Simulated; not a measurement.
Runs of the program on W2C. The structure is trigonal, space group P-3m1 (No. 164). The conventional cell has a = 3.070 Å, b = 3.070 Å, c = 4.678 Å, α = 90.00°, β = 90.00°, γ = 120.00°. Around W (site symmetry 3m) lie 3 C at 2.13 Å. Around C (site symmetry -3m) lie 6 W at 2.13 Å. The cell comes from a database or a generator and needn't be the stable form of this composition.

| task | level | potentials or basis | cell | k mesh | cutoff (eV) | smearing | basis error allowed | mesh quality | gap on the mesh (eV) | pressure (GPa) | largest force (eV/Å) |
| --- | --- | --- | --- | --- | --- | --- | --- | --- | --- | --- | --- |
| single point | PBE | all-electron LAPW, scalar-relativistic | as given | 10 × 10 × 6 | 358 | fermi-dirac 0.05 eV | 0.001 eV/atom | not flagged | none | -1.7 | 0.01 |
| density of states | revPBE-LDA | all-electron PAW datasets made for the crystal | cell strained at random at fixed volume | 10 × 10 × 6 | 360 | fermi-dirac 0.025 eV | - | not flagged | none | 16.0 | 0.51 |
| single point | PBE | all-electron LAPW, scalar-relativistic | atoms moved at random, drawn with an rms of 0.05 Å | 10 × 10 × 6 | 369 | fermi-dirac 0.05 eV | 0.001 eV/atom | not flagged | none | -0.9 | 0.45 |
| single point | PBE | all-electron LAPW, scalar-relativistic | as given | 6 × 6 × 4 | 329 | fermi-dirac 0.03 eV | 0.002 eV/atom | coarse | none | (a) | 0.16 |

Alike in all rows: no spin polarisation.

Question: Estimate the missing entries.

Answer: (a) -1.8.

Caveats: some runs use coarse meshes; the program warned that the printed levels may be off, so bands, gaps and densities of states are rough (some runs).

A k mesh can miss the band edges, and the runs leave out spin-orbit coupling on W.

A gap of «none» marks a metal or a gap under the smearing width.

The runs don't all hold the same shells in valence.

Time and hardware: 4 timed runs behind this (inputs of 3 atoms) needed 9.3 s to 5.4 min of wall time each, on 2 threads of Arm Neoverse V1. Launch command: `dft run input.yaml --threads 2 --pin off --max-ram 5120MiB --backend cpu --events-out ev --progress --plain --runs-dir out`. The hosts were shared, so the times are rough. The program was a development build.
